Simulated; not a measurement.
**Zn4Cd4S7: nudged elastic band, vacancy jump**

Computed with DFT PBE, scalar-relativistic, plane waves, PAW. Cutoff 420 eV, Γ-centred 4×4×4 k-points, Gaussian smearing of 0.05 eV. No spin polarisation.

3 inner image(s), climbing immediate, force tolerance 0.05 eV/Å, at most 60 iterations, fixed cell. The cell carries a charge of +2 e on a uniform background, with no finite-size correction, so the barrier is rough in so small a cell.

It took 30 min on 4 threads of Arm Neoverse N1, with other jobs on the host, peak memory 4 GiB.

Command:
```bash
dft run input.yaml --threads 4 --pin off --max-ram 9216MiB --backend cpu --events-out ev --progress --plain --runs-dir out
```

Input:
```yaml
crystal:
  lattice:
    - [2.0030738193, -3.4694256262, 6.6239155191]
    - [2.0030738193, -3.4694256262, -6.6239155191]
    - [4.0061476384, 6.9388512525, 0.0]
  atoms:
    - { symbol: Zn, position: [0.9950049818, 0.0009606436, 0.4959656254] }
    - { symbol: Zn, position: [0.4635694466, 0.5344676576, 0.4980371042] }
    - { symbol: Zn, position: [0.9972147108, -0.0014799325, 0.0037745959] }
    - { symbol: Zn, position: [0.5052545283, 0.5065598851, 0.0037745959] }
    - { symbol: Cd, position: [0.5692920858, 0.0509477983, 0.1202398841] }
    - { symbol: Cd, position: [0.0964472999, 0.5691464604, 0.1655937603] }
    - { symbol: Cd, position: [0.5724313169, 0.0523944455, 0.6894320027] }
    - { symbol: Cd, position: [0.1370375572, 0.6170006858, 0.6894320027] }
    - { symbol: S, position: [0.7791397879, 0.889217299, 0.1683570869] }
    - { symbol: S, position: [0.286842235, 0.3792372495, 0.1660794845] }
    - { symbol: S, position: [0.7824000203, 0.8865010324, 0.667272146] }
    - { symbol: S, position: [0.2807711136, 0.3848721257, 0.667272146] }
    - { symbol: S, position: [0.1710973786, 0.8192931979, 0.4903905766] }
    - { symbol: S, position: [0.6871067469, 0.3342256758, 0.0038561613] }
    - { symbol: S, position: [0.1696304855, 0.8167494144, 0.0038561613] }
total_charge: 2
basis:
  ecutwfc: 420
kpoints:
  mp_grid: { grid: [4, 4, 4] }
hamiltonian:
  xc: pbe
scf:
  occupations: { method: gaussian, width: 0.05 }
output:
  forces: true
neb:
  images: 3
  f_tol: 0.05
  max_iterations: 60
  order_check: false
  final_atoms:
    - { symbol: Zn, position: [0.9436366997, -0.074912166, 0.464021893] }
    - { symbol: Zn, position: [0.538934059, 0.5203851933, 0.464021893] }
    - { symbol: Zn, position: [1.0126241386, -0.0067268797, 0.0058972589] }
    - { symbol: Zn, position: [0.5435382167, 0.5219957227, 0.0655339394] }
    - { symbol: Cd, position: [0.5926983576, 0.0850521723, 0.164740901] }
    - { symbol: Cd, position: [0.0796887287, 0.5720425434, 0.164740901] }
    - { symbol: Cd, position: [0.5866596226, 0.0816924364, 0.668352059] }
    - { symbol: Cd, position: [0.0481370555, 0.6245229557, 0.6726600111] }
    - { symbol: S, position: [0.7794992368, 0.8905543209, 0.1617714985] }
    - { symbol: S, position: [0.2712171776, 0.3822722617, 0.1617714985] }
    - { symbol: S, position: [0.7807304296, 0.8905647947, 0.6712952243] }
    - { symbol: S, position: [0.6671668957, 0.3137521725, 0.4949584438] }
    - { symbol: S, position: [0.1812062713, 0.8277915481, 0.4949584438] }
    - { symbol: S, position: [0.6752797877, 0.3210221984, -0.0036980139] }
    - { symbol: S, position: [0.1905439675, 0.8250967479, 0.0156407154] }
  climbing: immediate
```

Output (its end):
```
...
preconditioner: auto → Resta (q_TF=auto, 2.394 Å⁻¹)  ε∞=5.6  [insulator: Δε(μ)=0.972 eV  Ē_g=10.547 eV  σ=0.050 eV  W_gap=1.00  n_scr=70 (ndim 8)  ℏωp=22.6 eV  f_vac=0.168  D(μ)=0.00/eV (n_scr^D=0)  ε∞_Penn≈5.6]
SCF iter   2: F=—  HF=-52629.298644 eV  |F-HF|=—  |Δ(HF+E_count)|=   1.03e-2  Δρ=1.44e-3  dr2=5.75e-3  ethr=1.76e-5  ⟨swp⟩=2.0  Hψ=6062  notcnv=0
SCF iter   3: F=—  HF=-52629.297182 eV  |F-HF|=—  |Δ(HF+E_count)|=   1.46e-3  Δρ=2.75e-4  dr2=2.56e-4  ethr=3.42e-6  ⟨swp⟩=2.0  Hψ=6404  notcnv=0
SCF iter   4: F=—  HF=-52629.297267 eV  |F-HF|=—  |Δ(HF+E_count)|=   8.48e-5  Δρ=1.85e-4  dr2=8.75e-5  ethr=1.53e-7  ⟨swp⟩=2.0  Hψ=6372  notcnv=0
SCF iter   5: F=—  HF=-52629.297292 eV  |F-HF|=—  |Δ(HF+E_count)|=   2.54e-5  Δρ=5.69e-5  dr2=1.46e-5  ethr=5.21e-8  ⟨swp⟩=2.0  Hψ=5634  notcnv=0
SCF iter   6: F=—  HF=-52629.297294 eV  |F-HF|=—  |Δ(HF+E_count)|=   1.38e-6  Δρ=2.23e-5  dr2=3.34e-6  ethr=8.72e-9  ⟨swp⟩=2.0  Hψ=5595  notcnv=0
SCF iter   7: F=—  HF=-52629.297296 eV  |F-HF|=—  |Δ(HF+E_count)|=   2.19e-6  Δρ=7.37e-6  dr2=3.98e-7  ethr=1.99e-9  ⟨swp⟩=2.0  Hψ=6516  notcnv=0
SCF iter   8: F=-52629.297296 eV  HF=-52629.297296 eV  |F-HF|=1.26e-8  |Δ(HF+E_count)|=   4.31e-7  Δρ=3.91e-6  dr2=7.20e-8  ethr=5.95e-11  ⟨swp⟩=4.0  Hψ=12060  notcnv=0
SCF 17 converged in 8 iterations: F = -52629.297296 eV  dr2 = 7.20e-8
NEB iter   5: max|band force component| = 3.633e0 eV/Å  barrier→ = 2.0666 eV  barrier← = 1.8351 eV  CI = image 2  Δτ_max = 0.1984 Å  (28 SCF iters)
```

The run was cut off at its time limit.

Last band, not converged:

| image | s (Å) | ΔE (eV) |
| --- | --- | --- |
| 0 | 0.000 | 0.000 |
| 1 | 1.264 | 0.924 |
| 2 | 2.529 | 2.067 |
| 3 | 3.764 | 0.926 |
| 4 | 5.000 | 0.232 |

Highest image over the start 2.067 eV, over the end 1.835 eV. The order of the saddle wasn't checked, and a path that keeps a symmetry can read too high.

By iteration:

| iteration | largest band force component (eV/Å) | highest image (eV) |
| --- | --- | --- |
| 1 | 12.177 | 5.024 |
| 2 | 5.997 | 3.227 |
| 3 | 4.839 | 2.640 |
| 4 | 4.203 | 2.373 |
| 5 | 3.633 | 2.067 |

Images of the last band (Å, true forces in eV/Å):

```xyz
15
Lattice="2.003 -3.469 6.624 2.003 -3.469 -6.624 4.006 6.939 0.000" Properties=species:S:1:pos:R:3:forces:R:3 pbc="T T T" image=0 dE_eV=0.0000
Zn    3.982   -0.014    6.584   -0.006   -0.003    0.010
Zn    3.994   -0.007   -0.470   -0.011   -0.006   -0.002
Zn    2.010   -3.428    6.615    0.011    0.001   -0.004
Zn    2.042   -3.484   -0.009    0.007    0.009   -0.004
Cd    1.724   -1.318    3.433    0.000    0.000   -0.010
Cd    1.997   -1.160   -3.131    0.001    0.001    0.009
Cd    4.014    2.616    3.445   -0.005    0.002   -0.006
Cd    4.272    2.168   -3.179   -0.001   -0.005   -0.006
S     4.016   -4.620   -0.729    0.003    0.002    0.002
S     2.000   -1.159   -0.612   -0.003   -0.002    0.000
S     6.016   -1.160   -0.690    0.001    0.000    0.003
S     4.007    2.321   -0.690    0.001    0.001    0.003
S     3.948   -0.033   -4.294    0.004    0.003   -0.003
S     2.061   -3.517    2.337   -0.001    0.000    0.004
S     1.991   -3.395   -4.286   -0.001   -0.001    0.004
15
Lattice="2.003 -3.469 6.624 2.003 -3.469 -6.624 4.006 6.939 0.000" Properties=species:S:1:pos:R:3:forces:R:3 pbc="T T T" image=1 dE_eV=0.9244
Zn    4.040   -0.152    6.665    0.102   -0.154   -0.089
Zn    4.080   -0.239   -0.370    0.040   -0.024   -0.103
Zn    2.015   -3.557    6.546    0.003   -0.019   -0.117
Zn    2.049   -3.622    0.154    0.038   -0.129   -0.052
Cd    1.627   -1.137    3.555   -0.008    0.038    0.041
Cd    1.895   -1.046   -2.983   -0.089   -0.037    0.129
Cd    4.006    2.548    3.175    0.026    0.027    0.006
Cd    4.209    2.321   -3.652    0.136   -0.081    0.137
S     4.029   -4.695   -0.644   -0.008   -0.060    0.036
S     2.013   -1.344   -0.537    0.079    0.219    0.067
S     6.108   -1.396   -0.878   -0.104    0.205    0.113
S     4.075    1.997    0.119   -0.183    0.067   -0.302
S     3.810    0.040   -4.201    0.046   -0.014    0.046
S     2.108   -3.286    2.473   -0.042    0.028    0.012
S     2.011   -3.200   -4.329   -0.036   -0.064    0.076
15
Lattice="2.003 -3.469 6.624 2.003 -3.469 -6.624 4.006 6.939 0.000" Properties=species:S:1:pos:R:3:forces:R:3 pbc="T T T" image=2 dE_eV=2.0666
Zn    3.758    0.023    6.777   -0.124   -0.042    0.024
Zn    4.078   -0.337   -0.112   -0.803   -3.568   -2.061
Zn    2.036   -3.577    6.600    0.093   -0.060   -0.174
Zn    2.229   -3.502    0.253   -0.109   -0.376    0.110
Cd    1.642   -1.174    3.515   -0.119    0.051   -0.009
Cd    1.965   -1.063   -3.068   -0.051    0.048    0.076
Cd    3.987    2.306    3.205   -0.002   -0.037   -0.002
Cd    3.946    2.540   -4.053   -0.245    0.237   -0.225
S     4.004   -4.730   -0.660    0.129    0.000   -0.059
S     2.023   -1.343   -0.594   -0.146   -0.061   -0.059
S     6.087   -1.366   -0.863    0.235   -0.294   -0.097
S     4.340    1.350    0.841    0.753    3.681    2.164
S     3.901    0.123   -4.168   -0.044    0.076   -0.001
S     2.048   -3.358    2.525    0.165    0.321    0.150
S     2.030   -3.240   -4.338    0.268    0.023    0.163
15
Lattice="2.003 -3.469 6.624 2.003 -3.469 -6.624 4.006 6.939 0.000" Properties=species:S:1:pos:R:3:forces:R:3 pbc="T T T" image=3 dE_eV=0.9259
Zn    3.650    0.066    6.851   -0.128   -0.097    0.097
Zn    4.010   -0.544   -0.161   -0.118   -0.356   -0.378
Zn    2.036   -3.564    6.673    0.102    0.043    0.045
Zn    2.378   -3.436    0.260    0.171   -0.044    0.016
Cd    1.989   -1.013    3.351    0.293    0.207   -0.178
Cd    1.958   -1.126   -3.160   -0.016   -0.008   -0.099
Cd    3.986    2.473    3.336    0.041    0.217    0.044
Cd    3.838    2.594   -4.049   -0.112    0.175   -0.060
S     4.037   -4.744   -0.731    0.008    0.056   -0.066
S     1.927   -1.381   -0.684   -0.006    0.111   -0.116
S     6.111   -1.373   -0.797    0.015    0.106   -0.017
S     4.107    0.656    1.651   -0.252   -0.446    0.910
S     3.917    0.138   -4.128    0.016    0.070   -0.048
S     2.060   -3.332    2.494   -0.007    0.025   -0.093
S     2.070   -3.340   -4.277   -0.006   -0.057   -0.057
15
Lattice="2.003 -3.469 6.624 2.003 -3.469 -6.624 4.006 6.939 0.000" Properties=species:S:1:pos:R:3:forces:R:3 pbc="T T T" image=4 dE_eV=0.2315
Zn    3.599    0.206    6.747   -0.004   -0.008    0.000
Zn    3.981   -0.455    0.123   -0.009    0.000    0.000
Zn    2.039   -3.449    6.752   -0.005   -0.003    0.006
Zn    2.397   -3.242    0.143   -0.002   -0.001   -0.003
Cd    2.018   -1.208    3.363    0.001    0.000   -0.002
Cd    1.965   -1.118   -3.261    0.001    0.001   -0.002
Cd    4.016    2.319    3.345    0.002    0.001   -0.001
Cd    4.042    2.334   -3.818    0.003    0.002   -0.001
S     3.993   -4.672   -0.736    0.003    0.003    0.001
S     1.957   -1.145   -0.736    0.004    0.001    0.001
S     6.037   -1.140   -0.728    0.002    0.001   -0.002
S     3.948    0.031    2.341    0.000    0.003    0.000
S     4.004   -0.066   -4.283    0.003   -0.002    0.000
S     1.981   -3.482    2.347   -0.002   -0.001   -0.003
S     2.097   -3.415   -4.203    0.003    0.002    0.003
```